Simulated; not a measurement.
# Structures of CaHCl: which is lowest?

Plane-wave DFT with scalar-relativistic PAW potentials, cutoff 420 eV, Γ-centred meshes chosen by cell and gap, Gaussian smearing with energies taken to zero width. Every cell was relaxed (cell and atoms) in a run of its own, within the symmetry of its start. Functional: PBE.

Relaxed structures (starts from databases or built by putting these elements on another compound's sites):
A. P6_3mc, 6 atoms in the computed cell, a = 3.853 Å, c = 11.837 Å; sites (symmetry × multiplicity) Ca 3m. × 2, H 3m. × 2, Cl 3m. × 2; start: built
B. P4/nmm, 6 atoms in the computed cell, a = 3.749 Å, c = 7.654 Å; sites (symmetry × multiplicity) Ca 4mm × 2, H -4m2 × 2, Cl 4mm × 2; start: database

Rank them by energy. Could pressure change the order?

```csv
structure,group,E − E(lowest) (meV/atom),V (Å³/atom),gap on mesh (eV)
B,P4/nmm,0.0,17.93,3.90
A,P6_3mc,148,25.36,4.11
```

B is lowest, 148 meV/atom under A. The lowest is also the densest of these, so pressure wouldn't bring one of the others in at first order. Other structures may lie lower than all of these, and vibrations aren't counted.

Cost: of two timed runs behind this (PBE cell relaxation; inputs of 6 atoms), the shorter needed 19 s of wall time and the longer 46 s, on one thread of Arm Neoverse V2. The hosts were shared with other jobs. The program was a development build.
